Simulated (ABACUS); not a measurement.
# Bi2S2O (P4/nmm) in ABACUS: single point with LDA

Aim: the single point of Bi2S2O with LDA.

All numbers are computed with ABACUS 3.10.1; they aren't measurements. Logs are shortened: lines on timing, memory, paths and dates and some standing lists are left out, and cuts for length are marked.

## 1. The structure

The structure is tetragonal, space group P4/nmm (No. 129). The conventional cell has a = 3.954 Å, b = 3.954 Å, c = 14.051 Å, α = 90.00°, β = 90.00°, γ = 90.00°. Bi (site symmetry 4mm) has 4 O at 2.34 Å as nearest neighbours. Bi (site symmetry 4mm) has 5 S at 2.52 to 2.82 Å as nearest neighbours. S (site symmetry 4mm) is surrounded by 1 Bi at 2.52 Å. S (site symmetry 4mm) has 4 Bi at 2.82 Å as nearest neighbours. O (site symmetry -4m2) has 4 Bi at 2.34 Å as nearest neighbours.

The cell comes from a database or a generator and needn't be the stable form of this composition.

## 2. Single point, LDA

run_abacus.py

```python
"""ABACUS run from a structure file: ASE reads it, the script writes STRU, KPT and INPUT."""
import re
import subprocess
import spglib
from ase import Atoms
from ase.io import read
from ase.units import Bohr

atoms = read("Bi2S2O.cif")
cell, frac, numbers = spglib.standardize_cell((atoms.cell[:], atoms.get_scaled_positions(), atoms.numbers), to_primitive=True, symprec=1e-4)
atoms = Atoms(numbers=numbers, cell=cell, scaled_positions=frac, pbc=True)  # the primitive cell
atoms = atoms[(-atoms.numbers).argsort(kind="stable")]  # ABACUS lists atoms element by element
pseudo = {'Bi': 'Bi.upf', 'S': 'S.upf', 'O': 'O.upf'}
orbital = {}
magmoms = None
kmesh = [6, 6, 2]
params = {
    'suffix': 'Bi2S2O',
    'calculation': 'scf',
    'basis_type': 'pw',
    'pseudo_dir': './',
    'symmetry': 1,
    'dft_functional': 'pz',
    'ecutwfc': 84,
    'pseudo_rcut': 7,
    'nspin': 1,
    'nbands': 64,
    'ks_solver': 'dav',
    'smearing_method': 'fd',
    'smearing_sigma': 0.00367493,
    'scf_thr': 1e-08,
    'scf_nmax': 100,
    'mixing_type': 'broyden',
    'mixing_beta': 0.7,
    'cal_force': 1,
    'cal_stress': 1,
    'out_chg': 1,
    'kpar': 4,
}

symbols = atoms.get_chemical_symbols()
elements = list(dict.fromkeys(symbols))
lines = ["ATOMIC_SPECIES"] + [f"{e} {atoms.get_masses()[symbols.index(e)]:.4f} {pseudo[e]}" for e in elements]
if orbital:
    lines += ["", "NUMERICAL_ORBITAL"] + [orbital[e] for e in elements]
lines += ["", "LATTICE_CONSTANT", f"{1 / Bohr:.10f}", "", "LATTICE_VECTORS"]
lines += [" ".join(f"{x:.10f}" for x in v) for v in atoms.cell]
lines += ["", "ATOMIC_POSITIONS", "Direct"]
for e in elements:
    lines += ["", e, "0.0", str(symbols.count(e))]
    for i, p in enumerate(atoms.get_scaled_positions(wrap=False)):
        if symbols[i] == e:
            mag = "" if magmoms is None else " mag " + " ".join(str(x) for x in (magmoms[i] if isinstance(magmoms[i], list) else [magmoms[i]]))
            lines.append(" ".join(f"{x:.10f}" for x in p) + " 1 1 1" + mag)
open("STRU", "w").write("\n".join(lines) + "\n")
open("KPT", "w").write("K_POINTS\n0\nGamma\n%d %d %d 0 0 0\n" % tuple(kmesh))
open("INPUT", "w").write("INPUT_PARAMETERS\n" + "".join(f"{k:<20s}{v}\n" for k, v in params.items()))

done = subprocess.run(['mpirun', '-np', '4', 'abacus'])
if done.returncode:
    raise SystemExit(done.returncode)
log = open("OUT.Bi2S2O/running_scf.log").read()
print("final energy (eV):", re.findall(r"FINAL_ETOT_IS (\S+)", log))
```

Bi2S2O.cif

```cif
data_Bi2S2O
_cell_length_a 3.95410139
_cell_length_b 3.95410139
_cell_length_c 14.05057958
_cell_angle_alpha 90.00000000
_cell_angle_beta 90.00000000
_cell_angle_gamma 90.00000000
_space_group_name_H-M_alt 'P4/nmm'
_space_group_name_Hall 'P 4ab 2ab -1ab'
_space_group_IT_number 129
loop_
_space_group_symop_operation_xyz
'x,y,z'
'-y+1/2,x+1/2,z'
'-x,-y,z'
'y+1/2,-x+1/2,z'
'x+1/2,-y+1/2,-z'
'-y,-x,-z'
'-x+1/2,y+1/2,-z'
'y,x,-z'
'-x+1/2,-y+1/2,-z'
'y,-x,-z'
'x+1/2,y+1/2,-z'
'-y,x,-z'
'-x,y,z'
'y+1/2,x+1/2,z'
'x,-y,z'
'-y+1/2,-x+1/2,z'
loop_
_atom_site_label
_atom_site_type_symbol
_atom_site_symmetry_multiplicity
_atom_site_Wyckoff_symbol
_atom_site_fract_x
_atom_site_fract_y
_atom_site_fract_z
_atom_site_occupancy
Bi1 Bi 2 c 0.0000000000 0.5000000000 0.4109068600 1
Bi2 Bi 2 c 0.5000000000 0.0000000000 0.1335041700 1
S1 S 2 c 0.5000000000 0.0000000000 0.3125124800 1
S2 S 2 c 0.0000000000 0.5000000000 0.1056865900 1
O1 O 2 b 0.5000000000 0.5000000000 0.5000000000 1
```

Potentials or basis: PseudoDojo NC SR 0.4.1 LDA standard, plane waves.

The run is started by

```console
$ OMP_NUM_THREADS=1 python run_abacus.py > log
```

running log:

```text
ABACUS v3.10.1

               Atomic-orbital Based Ab-initio Computation at UStc

 ------------------------------------------------------------------------------------

 READING GENERAL INFORMATION
                           global_out_dir = OUT.Bi2S2O/
                           global_in_card = INPUT
                               pseudo_dir = ./
                              orbital_dir =
                                    DSIZE = 4
                                    GSIZE = 1

 READING UNITCELL INFORMATION
                                    ntype = 3
                  lattice constant (Bohr) = 1.88973
              lattice constant (Angstrom) = 1

 READING ATOM TYPE 1
                               atom label = Bi
                      L=0, number of zeta = 1
                      L=1, number of zeta = 1
                      L=2, number of zeta = 1
             number of atom for this type = 4

 READING ATOM TYPE 2
                               atom label = S
                      L=0, number of zeta = 1
                      L=1, number of zeta = 1
                      L=2, number of zeta = 1
             number of atom for this type = 4

 READING ATOM TYPE 3
                               atom label = O
                      L=0, number of zeta = 1
                      L=1, number of zeta = 1
                      L=2, number of zeta = 1
             number of atom for this type = 2

                        TOTAL ATOM NUMBER = 10
DIRECT COORDINATES
    atom                   x                   y                   z     mag                  vx                  vy                  vz
taud_Bi1            0.0000000000        0.5000000000        0.4109068600  0.0000        0.0000000000        0.0000000000        0.0000000000
taud_Bi2            0.5000000000        0.0000000000        0.5890931400  0.0000        0.0000000000        0.0000000000        0.0000000000
taud_Bi3            0.5000000000        0.0000000000        0.1335041700  0.0000        0.0000000000        0.0000000000        0.0000000000
taud_Bi4            0.0000000000        0.5000000000        0.8664958300  0.0000        0.0000000000        0.0000000000        0.0000000000
taud_S1            0.5000000000        0.0000000000        0.3125124800  0.0000        0.0000000000        0.0000000000        0.0000000000
taud_S2            0.0000000000        0.5000000000        0.6874875200  0.0000        0.0000000000        0.0000000000        0.0000000000
taud_S3            0.0000000000        0.5000000000        0.1056865900  0.0000        0.0000000000        0.0000000000        0.0000000000
taud_S4            0.5000000000        0.0000000000        0.8943134100  0.0000        0.0000000000        0.0000000000        0.0000000000
taud_O1            0.5000000000        0.5000000000        0.5000000000  0.0000        0.0000000000        0.0000000000        0.0000000000
taud_O2            0.0000000000        0.0000000000        0.5000000000  0.0000        0.0000000000        0.0000000000        0.0000000000

                          Volume (Bohr^3) = 1482.47
                             Volume (A^3) = 219.679

 Lattice vectors: (Cartesian coordinate: in unit of a_0)
              +3.9541                  +0                  +0
                   +0             +3.9541                  +0
                   +0                  +0            +14.0506
 Reciprocal vectors: (Cartesian coordinate: in unit of 2 pi/a_0)
            +0.252902                  -0                  +0
                   -0           +0.252902                  -0
                   +0                  -0          +0.0711714
 The esolver type has been set to : ksdft_pw

                PAO radial cut off (Bohr) = 7

 Read in pseudopotential file is Bi.upf
                     pseudopotential type = NC
          exchange-correlation functional = SLAPWNOGXNOGC
                 nonlocal core correction = 1
                        valence electrons = 15
                                     lmax = 2
                           number of zeta = 3
                     number of projectors = 6
                           L of projector = 0
                           L of projector = 0
                           L of projector = 1
                           L of projector = 1
                           L of projector = 2
                           L of projector = 2
 XC functional updated to : pz
          exchange-correlation functional = PZ
                PAO radial cut off (Bohr) = 7

 Read in pseudopotential file is S.upf
                     pseudopotential type = NC
          exchange-correlation functional = SLAPWNOGXNOGC
                 nonlocal core correction = 1
                        valence electrons = 6
                                     lmax = 2
                           number of zeta = 2
                     number of projectors = 6
[... 132 lines left out ...]
       3  0.33333333  0.00000000  0.00000000  0.0556       2
       4  0.50000000  0.00000000  0.00000000  0.0278       3
       5  0.16666667  0.16666667  0.00000000  0.0556       7
       6  0.33333333  0.16666667  0.00000000  0.1111       8
[... 12 lines left out ...]
      19  0.50000000  0.33333333  0.50000000  0.0556      51
      20  0.50000000  0.50000000  0.50000000  0.0139      57

                               nkstot now = 20
[... K-POINTS DIRECT COORDINATES: 20 rows ...]

           k-point number in this process = 5
       minimum distributed K point number = 5
[... stars of the k points ...]

[... K-POINTS CARTESIAN COORDINATES: 5 rows ...]

[... K-POINTS DIRECT COORDINATES: 5 rows ...]

 SETUP PLANE WAVES FOR WAVE FUNCTIONS
     energy cutoff for wavefunc (unit:Ry) = 84
              fft grid for wave functions = [ 45, 45, 160 ]
                    number of plane waves = 22005
                         number of sticks = 405

 PARALLEL PW FOR WAVE FUNCTIONS
     PROC   COLUMNS(POT)             PW
        1            405          22005
 --------------- sum -------------------
        1            405          22005

 SETUP NONLOCAL PSEUDOPOTENTIALS IN PLANE WAVE BASIS
 Bi non-local projectors:
 projector 1 L=0
 projector 2 L=0
 projector 3 L=1
 projector 4 L=1
 projector 5 L=2
 projector 6 L=2
 S non-local projectors:
 projector 1 L=0
 projector 2 L=0
 projector 3 L=1
 projector 4 L=1
 projector 5 L=2
 projector 6 L=2
 O non-local projectors:
 projector 1 L=0
 projector 2 L=0
 projector 3 L=1
 projector 4 L=1
 projector 5 L=2
      TOTAL NUMBER OF NONLOCAL PROJECTORS = 170

 Init Non-Local PseudoPotential table :
 Init Non-Local-Pseudopotential done.

                                     npwx = 19313

 Make real space PAO into reciprocal space.
       max mesh points in Pseudopotential = 701
     dq(describe PAO in reciprocal space) = 0.01
                                    max q = 1104

 number of pseudo atomic orbitals for Bi is 3
WARNING: norm of atomic wavefunction # 2 of atomic type Bi is 0.999966, renormalized
WARNING: norm of atomic wavefunction # 3 of atomic type Bi is 0.996243, renormalized

 number of pseudo atomic orbitals for S is 2
WARNING: norm of atomic wavefunction # 1 of atomic type S is 0.999996, renormalized
WARNING: norm of atomic wavefunction # 2 of atomic type S is 0.999712, renormalized

 number of pseudo atomic orbitals for O is 2
WARNING: norm of atomic wavefunction # 2 of atomic type O is 0.99998, renormalized

 -------------------------------------------
 SELF-CONSISTENT
 -------------------------------------------
                                 init_chg = atomic

 PW ALGORITHM --------------- ION=   1  ELEC=   1--------------------------------

 Density error is 1.73730932
                          Error Threshold = 0.01
----------------------------------------------------------
     Energy           Rydberg                 eV
----------------------------------------------------------
 E_KohnSham     -809.2513294737      -11010.4291949178
 E_Harris       -803.9740857489      -10938.6286105254
 E_Fermi        0.6454558589         8.7818774881
----------------------------------------------------------
[... 99 lines left out ...]
 Density error is 3.10740808502e-09
                          Error Threshold = 8.37114797736e-11
----------------------------------------------------------
     Energy           Rydberg                 eV
----------------------------------------------------------
 E_KohnSham     -809.9660111732      -11020.1529382878
 E_KS(sigma->0) -809.9660103246      -11020.1529267408
 E_Harris       -809.9656854347      -11020.1485063878
 E_band         -31.7283536033       -431.6863971643
 E_one_elec     -338.0975102912      -4600.0526195736
 E_Hartree      224.6412625780       3056.4011769756
 E_xc           -212.8754325475      -2896.3188468605
 E_Ewald        -483.6343292152      -6580.1826257352
 E_entropy(-TS) -0.0000016974        -0.0000230940
 E_descf        0.0000000000         0.0000000000
 E_exx          0.0000000000         0.0000000000
 E_Fermi        0.6462576521         8.7927864444
----------------------------------------------------------

 charge density convergence is achieved
 final etot is -11020.152938 eV
 EFERMI = 8.7927864444 eV

 STATE ENERGY(eV) AND OCCUPATIONS    NSPIN == 1
 1/5 kpoint (Cartesian) = 0.0000 0.0000 0.0000 (19313 pws)
       1       -14.3348      0.0277778
       2       -14.3339      0.0277778
       3       -14.3011      0.0277778
       4       -14.2977      0.0277778
       5       -14.2977      0.0277778
       6       -14.2970      0.0277778
[... 320 lines left out ...]
      63        15.5967    8.86102e-61
      64        15.6115    6.59976e-61

------------------------------------------------------------------------------------------
 TOTAL-FORCE (eV/Angstrom)
------------------------------------------------------------------------------------------
                       Bi1         0.0000000000         0.0000000000         0.0182948510
                       Bi2         0.0000000000         0.0000000000        -0.0182948510
                       Bi3         0.0000000000         0.0000000000        -0.0283325283
                       Bi4         0.0000000000         0.0000000000         0.0283325283
                        S1         0.0000000000         0.0000000000         0.1531234937
                        S2         0.0000000000         0.0000000000        -0.1531234937
                        S3         0.0000000000         0.0000000000        -0.0449939000
                        S4         0.0000000000         0.0000000000         0.0449939000
                        O1         0.0000000000         0.0000000000         0.0000000000
                        O2         0.0000000000         0.0000000000         0.0000000000
------------------------------------------------------------------------------------------

----------------------------------------------------------------
 TOTAL-STRESS (KBAR)
----------------------------------------------------------------
       -33.7786267231         0.0000000000        -0.0000000000
         0.0000000000       -33.7786267231         0.0000000000
        -0.0000000000        -0.0000000000       -27.4335843537
----------------------------------------------------------------
 TOTAL-PRESSURE: -31.663613 KBAR

 --------------------------------------------
 !FINAL_ETOT_IS -11020.1529382877706666 eV
 --------------------------------------------
```

Run time: 2.8 min. Hardware: 4 MPI ranks of Intel Xeon Platinum 8375C at 2.90GHz (Ice Lake), shared host; peak memory 2.2 GiB.

Results:

| Property | Result |
| --- | --- |
| Free energy | -11020.1529 eV |
| Pressure | -3.2 GPa |
| Largest force | 0.153 eV/Å |
| Band gap on the k mesh | 0.92 eV, direct |

Forces in eV/Å, atoms in the order of the input:
```
Bi   0.000  0.000  0.018
Bi   0.000  0.000 -0.018
Bi   0.000  0.000 -0.028
Bi   0.000  0.000  0.028
S    0.000  0.000  0.153
S    0.000  0.000 -0.153
S    0.000  0.000 -0.045
S    0.000  0.000  0.045
O    0.000  0.000  0.000
O    0.000  0.000  0.000
```

Stress tensor (GPa, compression positive):
```
-3.38  0.00  0.00
 0.00 -3.38  0.00
 0.00  0.00 -2.74
```

Caveat: spin-orbit coupling is left out, which as a rule narrows the gap of such compounds by several tenths of an eV. A k mesh can miss the band edges.
